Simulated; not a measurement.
Spin-resolved density of states of MnPd (P4/mmm)

The geometry is a structure as deposited in COD, held fixed and not relaxed.

Settings: PBEsol, 10×10×8 k mesh, Fermi–Dirac smearing of 0.1 eV. LAPW is all-electron LAPW. Site moments are integrated in spheres about the atoms. DFT+U (Dudarev's form): U = 3.0 eV on Mn d.

The run was typed so:

```yaml
crystal:
  lattice:
    - [2.877, 0.0, 0.0]
    - [0.0, 2.877, 0.0]
    - [0.0, 0.0, 3.585]
  atoms:
    - { symbol: Mn, position: [0.0, 0.0, 0.0], spin: 4.0 }
    - { symbol: Pd, position: [0.5, 0.5, 0.5] }
magnetization:
  spin_polarized: true
kpoints:
  mp_grid: { grid: [10, 10, 8] }
scf:
  occupations: { method: fermi_dirac, width: 0.1 }
hamiltonian:
  xc: pbesol
  pseudopotentials: { kind: all_electron, lapw: { basis_error: 0.001 } }
  hubbard: { sites: [{ species: Mn, l: d, u_eff: 3 }] }
output:
  forces: true
  stress: true
  eigenvalues: true
  hubbard: { sites: [{ species: Mn, l: d }, { species: Pd, l: d }] }
  populations: true
  dos: { projected: true, de: 0.1, e_range: [-10, 8] }
```

Command: `dft run input.yaml --threads 1 --pin off --max-ram 3072MiB --backend cpu --events-out ev --progress --plain --runs-dir out`

**Question.** Give the density of states by spin, smoothed by a Gaussian of 0.15 eV.

**Answer.** 
```json
{"E − E_F (eV)": "-7.00", "majority (states/eV/cell)": "0.18", "minority (states/eV/cell)": "0.08"}
{"E − E_F (eV)": "-6.75", "majority (states/eV/cell)": "0.36", "minority (states/eV/cell)": "0.10"}
{"E − E_F (eV)": "-6.50", "majority (states/eV/cell)": "1.03", "minority (states/eV/cell)": "0.12"}
{"E − E_F (eV)": "-6.25", "majority (states/eV/cell)": "1.87", "minority (states/eV/cell)": "0.14"}
{"E − E_F (eV)": "-6.00", "majority (states/eV/cell)": "2.53", "minority (states/eV/cell)": "0.17"}
{"E − E_F (eV)": "-5.75", "majority (states/eV/cell)": "2.49", "minority (states/eV/cell)": "0.21"}
{"E − E_F (eV)": "-5.50", "majority (states/eV/cell)": "2.07", "minority (states/eV/cell)": "0.27"}
{"E − E_F (eV)": "-5.25", "majority (states/eV/cell)": "1.92", "minority (states/eV/cell)": "0.50"}
{"E − E_F (eV)": "-5.00", "majority (states/eV/cell)": "2.20", "minority (states/eV/cell)": "0.91"}
{"E − E_F (eV)": "-4.75", "majority (states/eV/cell)": "2.54", "minority (states/eV/cell)": "1.15"}
{"E − E_F (eV)": "-4.50", "majority (states/eV/cell)": "2.42", "minority (states/eV/cell)": "1.27"}
{"E − E_F (eV)": "-4.25", "majority (states/eV/cell)": "1.78", "minority (states/eV/cell)": "1.69"}
{"E − E_F (eV)": "-4.00", "majority (states/eV/cell)": "1.35", "minority (states/eV/cell)": "2.17"}
{"E − E_F (eV)": "-3.75", "majority (states/eV/cell)": "1.52", "minority (states/eV/cell)": "1.80"}
{"E − E_F (eV)": "-3.50", "majority (states/eV/cell)": "2.07", "minority (states/eV/cell)": "1.48"}
{"E − E_F (eV)": "-3.25", "majority (states/eV/cell)": "1.90", "minority (states/eV/cell)": "1.53"}
{"E − E_F (eV)": "-3.00", "majority (states/eV/cell)": "1.83", "minority (states/eV/cell)": "1.59"}
{"E − E_F (eV)": "-2.75", "majority (states/eV/cell)": "1.82", "minority (states/eV/cell)": "1.82"}
{"E − E_F (eV)": "-2.50", "majority (states/eV/cell)": "2.22", "minority (states/eV/cell)": "2.04"}
{"E − E_F (eV)": "-2.25", "majority (states/eV/cell)": "1.95", "minority (states/eV/cell)": "1.42"}
{"E − E_F (eV)": "-2.00", "majority (states/eV/cell)": "1.73", "minority (states/eV/cell)": "0.96"}
{"E − E_F (eV)": "-1.75", "majority (states/eV/cell)": "1.93", "minority (states/eV/cell)": "0.65"}
{"E − E_F (eV)": "-1.50", "majority (states/eV/cell)": "1.35", "minority (states/eV/cell)": "0.44"}
{"E − E_F (eV)": "-1.25", "majority (states/eV/cell)": "0.61", "minority (states/eV/cell)": "0.39"}
{"E − E_F (eV)": "-1.00", "majority (states/eV/cell)": "0.38", "minority (states/eV/cell)": "0.37"}
{"E − E_F (eV)": "-0.75", "majority (states/eV/cell)": "0.28", "minority (states/eV/cell)": "0.37"}
{"E − E_F (eV)": "-0.50", "majority (states/eV/cell)": "0.25", "minority (states/eV/cell)": "0.40"}
{"E − E_F (eV)": "-0.25", "majority (states/eV/cell)": "0.24", "minority (states/eV/cell)": "0.40"}
{"E − E_F (eV)": "0.00", "majority (states/eV/cell)": "0.23", "minority (states/eV/cell)": "0.43"}
{"E − E_F (eV)": "0.25", "majority (states/eV/cell)": "0.23", "minority (states/eV/cell)": "0.45"}
{"E − E_F (eV)": "0.50", "majority (states/eV/cell)": "0.25", "minority (states/eV/cell)": "0.46"}
{"E − E_F (eV)": "0.75", "majority (states/eV/cell)": "0.28", "minority (states/eV/cell)": "0.77"}
{"E − E_F (eV)": "1.00", "majority (states/eV/cell)": "0.30", "minority (states/eV/cell)": "1.18"}
{"E − E_F (eV)": "1.25", "majority (states/eV/cell)": "0.30", "minority (states/eV/cell)": "1.56"}
{"E − E_F (eV)": "1.50", "majority (states/eV/cell)": "0.30", "minority (states/eV/cell)": "1.82"}
{"E − E_F (eV)": "1.75", "majority (states/eV/cell)": "0.29", "minority (states/eV/cell)": "1.37"}
{"E − E_F (eV)": "2.00", "majority (states/eV/cell)": "0.28", "minority (states/eV/cell)": "1.33"}
{"E − E_F (eV)": "2.25", "majority (states/eV/cell)": "0.26", "minority (states/eV/cell)": "1.74"}
{"E − E_F (eV)": "2.50", "majority (states/eV/cell)": "0.25", "minority (states/eV/cell)": "1.81"}
{"E − E_F (eV)": "2.75", "majority (states/eV/cell)": "0.24", "minority (states/eV/cell)": "2.26"}
{"E − E_F (eV)": "3.00", "majority (states/eV/cell)": "0.23", "minority (states/eV/cell)": "2.32"}
{"E − E_F (eV)": "3.25", "majority (states/eV/cell)": "0.22", "minority (states/eV/cell)": "1.21"}
{"E − E_F (eV)": "3.50", "majority (states/eV/cell)": "0.21", "minority (states/eV/cell)": "0.69"}
{"E − E_F (eV)": "3.75", "majority (states/eV/cell)": "0.20", "minority (states/eV/cell)": "0.49"}
{"E − E_F (eV)": "4.00", "majority (states/eV/cell)": "0.18", "minority (states/eV/cell)": "0.47"}
{"E − E_F (eV)": "4.25", "majority (states/eV/cell)": "0.16", "minority (states/eV/cell)": "0.61"}
{"E − E_F (eV)": "4.50", "majority (states/eV/cell)": "0.13", "minority (states/eV/cell)": "0.54"}
```
Site moments (μB): Mn1 4.33, Pd2 0.25. Cell moment 4.66 μB.

**Question.** How large is the spin polarisation of the states at the Fermi level?

**Answer.** (N↑ − N↓)/(N↑ + N↓) = -29 %, from 0.23 and 0.43 states/eV; these are averaged over the run's smearing, not the smoothing of the table, and they move with the mesh.

Löwdin populations of d and f shells (filled inner shells left out):

```json
{"shell": "Mn1 3d", "up": "4.95", "down": "0.50"}
{"shell": "Pd2 4d", "up": "4.87", "down": "4.63"}
```

These are results for the start and cell typed. The real compound can order otherwise, in a larger cell, or not at all, since semilocal functionals at zero temperature often overstate magnetism.

Time and hardware: the run behind this (2 atoms in its input) needed 89 s of wall time on one thread of Arm Neoverse V1, with a peak memory of 0.75 GiB. The host was shared, and the program was a development build.
